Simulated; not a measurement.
GaAs: the effect of functional

Crystal: GaAs.

```
CELL_PARAMETERS angstrom
2.71027 0.00000 0.00000
0.00000 5.33882 0.00000
0.00000 0.00000 2.85924
ATOMIC_POSITIONS crystal
As 0.00000 0.00000 0.00061
Ga 0.00000 0.50000 0.64939
```

Measurements of this composition are mostly on another form, of space group No. 216.

The cell isn't the ideal one: volume scaled by 1.04.

Alike in all runs:

```yaml
Program: an electronic-structure code
Task: single point
Potentials_or_basis: all-electron LAPW, scalar-relativistic
Cutoff: 251 eV (chosen from the basis error)
Basis_error_allowed: 0.001 eV/atom
k_mesh: 10 × 5 × 9
Occupations: fermi-dirac, width 0.05 eV
Spin: no spin polarisation
```

```tsv
functional	pressure (GPa)	largest force (eV/Å)
LDA	-7.1	0.11
PBEsol	?	?
r2SCAN	-4.5	0.15
```

Question: What does the run with functional PBEsol give?

Answer: Pressure -5.5 GPa; largest force 0.09 eV/Å.

Wall-clock times with 2 atoms in the input: PBEsol single point, 45 s; LDA single point, 46 s; r2SCAN single point, 51 s. They ran on one thread of Arm Neoverse V1. Each time covers all that its run computed. The hosts were shared, and the program was a development build.
